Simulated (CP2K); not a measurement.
# TiRh (P4/mmm) in CP2K: further runs, part 2 of 2

CP2K 2026.2. The steps go on from the part before.

## Step 4: Relaxation of cell and atoms, PBEsol, target pressure 30 GPa, at which the enthalpy is minimised

File tirh_vcrelax.inp:

```
&GLOBAL
  PROJECT tirh_vcrelax
  RUN_TYPE CELL_OPT
  PRINT_LEVEL LOW
&END GLOBAL
&FORCE_EVAL
  METHOD QS
  STRESS_TENSOR ANALYTICAL
  &DFT
    BASIS_SET_FILE_NAME BASIS_MOLOPT_UZH
    POTENTIAL_FILE_NAME POTENTIAL_UZH
    &MGRID
      CUTOFF 450
      REL_CUTOFF 60
      NGRIDS 5
    &END MGRID
    &QS
      METHOD GPW
      EPS_DEFAULT 1.0E-10
      EXTRAPOLATION USE_PREV_P
    &END QS
    &KPOINTS
      SCHEME MONKHORST-PACK 7 7 6
      GAMMA_CENTERED T
    &END KPOINTS
    &SCF
      SCF_GUESS ATOMIC
      EPS_SCF 1.0E-6
      MAX_SCF 100
      ADDED_MOS 16
      CHOLESKY OFF
      EPS_EIGVAL 1.0E-7
      &DIAGONALIZATION ON
        ALGORITHM STANDARD
      &END DIAGONALIZATION
      &MIXING ON
        METHOD BROYDEN_MIXING
        ALPHA 0.4
        BETA 1.5
        NBUFFER 8
      &END MIXING
      &SMEAR ON
        METHOD FERMI_DIRAC
        ELECTRONIC_TEMPERATURE [K] 580.226
      &END SMEAR
    &END SCF
    &XC
      &XC_FUNCTIONAL
        &GGA_X_PBE_SOL
        &END GGA_X_PBE_SOL
        &GGA_C_PBE_SOL
        &END GGA_C_PBE_SOL
      &END XC_FUNCTIONAL
    &END XC
    &PRINT
      &KPOINTS ON
      &END KPOINTS
      &MULLIKEN ON
        &EACH
          CELL_OPT 0
        &END EACH
        ADD_LAST NUMERIC
      &END MULLIKEN
      &MO ON
        ENERGIES T
        OCCUPATION_NUMBERS T
        &EACH
          QS_SCF 0
          CELL_OPT 0
        &END EACH
        ADD_LAST NUMERIC
      &END MO
    &END PRINT
  &END DFT
  &SUBSYS
    &CELL
      A 2.9880000000 0.0000000000 0.0000000000
      B 0.0000000000 2.9880000000 0.0000000000
      C 0.0000000000 0.0000000000 3.3500000000
      PERIODIC XYZ
    &END CELL
    &COORD
      SCALED
      Rh  0.0000000000 0.0000000000 0.0000000000
      Ti  0.5000000000 0.5000000000 0.5000000000
    &END COORD
    &KIND Rh
      BASIS_SET DZVP-MOLOPT-PBE-GTH-q17
      POTENTIAL GTH-PBE-q17
    &END KIND
    &KIND Ti
      BASIS_SET DZVP-MOLOPT-PBE-GTH-q12
      POTENTIAL GTH-PBE-q12
    &END KIND
    &PRINT
      &ATOMIC_COORDINATES ON
      &END ATOMIC_COORDINATES
      &CELL ON
      &END CELL
      &SYMMETRY ON
      &END SYMMETRY
    &END PRINT
  &END SUBSYS
  &PRINT
    &FORCES ON
    &END FORCES
    &STRESS_TENSOR ON
    &END STRESS_TENSOR
  &END PRINT
&END FORCE_EVAL
&MOTION
  &CELL_OPT
    OPTIMIZER BFGS
    MAX_ITER 40
    MAX_FORCE [eV*angstrom^-1] 0.03
    RMS_FORCE [eV*angstrom^-1] 0.03
    MAX_DR 1.0E-2
    RMS_DR 1.0E-2
    EXTERNAL_PRESSURE [bar] 300000.0
    PRESSURE_TOLERANCE [bar] 200
    KEEP_SPACE_GROUP T
  &END CELL_OPT
  &PRINT
    &TRAJECTORY ON
    &END TRAJECTORY
    &CELL ON
    &END CELL
    &FORCES ON
    &END FORCES
    &STRESS ON
    &END STRESS
    &RESTART OFF
    &END RESTART
    &RESTART_HISTORY OFF
    &END RESTART_HISTORY
  &END PRINT
&END MOTION
```

The run is started by

```sh
> OMP_NUM_THREADS=1 cp2k.psmp -i tirh_vcrelax.inp -o tirh_vcrelax.out
```

It converged, with:

- Free energy: -4556.2115 eV
- Relaxed volume: 12.97 Å³/atom
- Relaxed cell: a = 2.853 Å, b = 2.853 Å, c = 3.188 Å, α = 90.00°, β = 90.00°, γ = 90.00°
- Space group after relaxing (to 0.05 Å): P4/mmm (No. 123)
- Energy change on relaxing (the enthalpy is what falls): +118.0 meV/atom
- Ionic steps: 12
- Pressure after relaxing: 30.0 GPa
- Band gap on the k mesh: none (metal or under the smearing width)
- Mulliken charges: Rh -0.61; Ti +0.61 e

Step by step:
```tsv
step	energy change (eV)	largest force (eV/Å)	volume (Å³)
1	0.0000	0.0000	29.91
2	-0.0177	0.0000	29.26
3	0.4092	0.0000	25.17
4	0.2073	0.0000	26.11
5	0.2331	0.0000	25.97
6	0.2354	0.0000	25.96
7	0.2442	0.0000	25.91
8	0.2474	0.0000	25.89
9	0.2435	0.0000	25.91
10	0.2379	0.0000	25.94
11	0.2359	0.0000	25.95
12	0.2359	0.0000	25.95
```

Final structure:
```
Rh Ti
1.0
     2.85277    0.00000    0.00000
     0.00000    2.85277    0.00000
     0.00000    0.00000    3.18828
Rh Ti
1 1
Direct
  0.00000 0.00000 0.00000
  0.50000 0.50000 0.50000
```

Levels at points of the mesh, in eV from the Fermi level:
| k point | band 12 | band 13 | band 14 | band 15 | band 16 | band 17 |
| --- | --- | --- | --- | --- | --- | --- |
| (0.00, 0.00, 0.00) | -2.96 | -2.96 | -2.11 | 0.37 | 1.48 | 3.12 |
| (0.00, 0.00, 0.50) | -2.69 | -2.69 | -1.76 | -1.58 | -0.34 | 0.79 |

Caveat: Mulliken charges move with the basis; the potentials were made for another functional, which shifts forces and pressure; the basis of atomic orbitals isn't converged, which shifts pressures, moduli and gaps.

## Step 5: Relaxation of cell and atoms, PBEsol, target pressure 5 GPa, at which the enthalpy is minimised

Edit tirh_vcrelax.inp of step 4 so:

```diff
@@ -118,3 +118,3 @@
     RMS_DR 1.0E-2
-    EXTERNAL_PRESSURE [bar] 300000.0
+    EXTERNAL_PRESSURE [bar] 50000.0
     PRESSURE_TOLERANCE [bar] 200
```

Potentials or basis: POTENTIAL_UZH Rh GTH-PBE-q17, Ti GTH-PBE-q12; DZVP-MOLOPT-PBE-GTH basis.

The run is started by

```sh
> OMP_NUM_THREADS=1 cp2k.psmp -i tirh_vcrelax.inp -o tirh_vcrelax.out
```

tirh_vcrelax.out:

```text

 CP2K| version string:                                       CP2K version 2026.2
 CP2K| Input file name                                          tirh_vcrelax.inp

 GLOBAL| Force Environment number                                              1
 GLOBAL| Basis set file name                                    BASIS_MOLOPT_UZH
 GLOBAL| Potential file name                                       POTENTIAL_UZH
 GLOBAL| MM Potential file name                                     MM_POTENTIAL
 GLOBAL| Coordinate file name                                      __STD_INPUT__
 GLOBAL| Method name                                                        CP2K
 GLOBAL| Project name                                               tirh_vcrelax
 GLOBAL| Run type                                                       CELL_OPT
 GLOBAL| FFT library                                                       FFTW3
 GLOBAL| Diagonalization library                                       ScaLAPACK
[... 7 lines left out ...]
 GLOBAL| CPU model name                                                  UNKNOWN

 CELL| Volume [angstrom^3]:                                            29.909282
 CELL| Vector a [angstrom]:       2.988     0.000     0.000   |a| =     2.988000
 CELL| Vector b [angstrom]:       0.000     2.988     0.000   |b| =     2.988000
 CELL| Vector c [angstrom]:       0.000     0.000     3.350   |c| =     3.350000
 CELL| Angle (b,c), alpha [degree]:                                    90.000000
 CELL| Angle (a,c), beta  [degree]:                                    90.000000
 CELL| Angle (a,b), gamma [degree]:                                    90.000000
 CELL| Numerically orthorhombic:                                             YES
 CELL| Periodicity                                                           XYZ

[... 1552 lines left out ...]
 OPT| **************************************************************************

 *******************************************************************************
 ***                    GEOMETRY OPTIMIZATION COMPLETED                      ***
 *******************************************************************************

 write_final_structure: Optimization converged, writing XYZ file gladly:
  tirh_vcrelax-FINAL-1_10.xyz

 write_final_structure: Optimization converged, writing CIF file gladly:
  tirh_vcrelax-FINAL-1_10.cif

 write_final_structure: Done!

                    Reevaluating energy at the minimum

 CELL| Volume [angstrom^3]:                                            28.322921
 CELL| Vector a [angstrom]:       2.935     0.000     0.000   |a| =     2.934702
 CELL| Vector b [angstrom]:       0.000     2.935     0.000   |b| =     2.934702
 CELL| Vector c [angstrom]:       0.000     0.000     3.289   |c| =     3.288592
 CELL| Angle (b,c), alpha [degree]:                                    90.000000
 CELL| Angle (a,c), beta  [degree]:                                    90.000000
 CELL| Angle (a,b), gamma [degree]:                                    90.000000
 CELL| Numerically orthorhombic:                                             YES
 CELL| Periodicity                                                           XYZ
[... 547 lines left out ...]
 MO|     30               1.674059              45.553456               0.000000
 MO|     31               1.782560              48.505920               0.000000
 MO| Sum:                                                              28.529424
 MO| E(Fermi):            0.586502 a.u.         15.959526 eV

 [... the levels of further k-points ...]

 !-----------------------------------------------------------------------------!
                     Mulliken Population Analysis

 #  Atom  Element  Kind  Atomic population                           Net charge
       1     Rh       1         17.559961                             -0.559961
       2     Ti       2         11.440039                              0.559961
 # Total charge                             29.000000                 -0.000000

 !-----------------------------------------------------------------------------!

 ENERGY| Total FORCE_EVAL ( QS ) energy [hartree]           -167.446738374005861
```

Hardware: 1 thread of Arm Neoverse V2, shared host.

Results:

* Free energy: -4556.4575 eV
* Relaxed volume: 14.16 Å³/atom
* Relaxed cell: a = 2.935 Å, b = 2.935 Å, c = 3.289 Å, α = 90.00°, β = 90.00°, γ = 90.00°
* Space group after relaxing (to 0.05 Å): P4/mmm (No. 123)
* Energy change on relaxing (the enthalpy is what falls): -5.0 meV/atom
* Ionic steps: 12
* Pressure after relaxing: 5.0 GPa
* Band gap on the k mesh: none (metal or under the smearing width)
* Mulliken charges: Rh -0.56; Ti +0.56 e

Step by step:
```tsv
step	energy change (eV)	largest force (eV/Å)	volume (Å³)
1	0.0000	0.0000	29.91
2	-0.0075	0.0000	29.70
3	-0.0054	0.0000	28.19
4	-0.0104	0.0000	28.34
5	-0.0101	0.0000	28.33
6	-0.0099	0.0000	28.32
7	-0.0096	0.0000	28.31
8	-0.0094	0.0000	28.30
9	-0.0095	0.0000	28.30
10	-0.0098	0.0000	28.32
11	-0.0100	0.0000	28.32
12	-0.0100	0.0000	28.32
```

Final structure:
```xyz
2
Lattice="2.9347 0.0000 0.0000 0.0000 2.9347 0.0000 0.0000 0.0000 3.2886" Properties=species:S:1:pos:R:3 pbc="T T T"
Rh    0.0000    0.0000    0.0000
Ti    1.4674    1.4674    1.6443
```

Caveat: Mulliken charges move with the basis; the potentials were made for another functional, which shifts forces and pressure; the basis of atomic orbitals isn't converged, which shifts pressures, moduli and gaps.

## Step 6: The runs side by side

```csv
cell,target pressure (GPa),gap on the mesh (eV),pressure (GPa)
relaxed,0 GPa,none,0.0
relaxed to 10 GPa,10 GPa,none,10.0
relaxed to 30 GPa,30 GPa,none,30.0
relaxed to 5 GPa,5 GPa,none,5.0
```

Alike in all rows: task relaxation of cell and atoms; level PBEsol; potentials or basis POTENTIAL_UZH Rh GTH-PBE-q17, Ti GTH-PBE-q12; DZVP-MOLOPT-PBE-GTH basis; no spin polarisation; k mesh 7 × 7 × 6; smearing fermi-dirac 0.05 eV.

Caveats: the potentials were made for another functional, which shifts forces and pressure; the basis of atomic orbitals isn't converged, which shifts pressures, moduli and gaps.

Absolute energies hang on the potentials; compare differences alone.
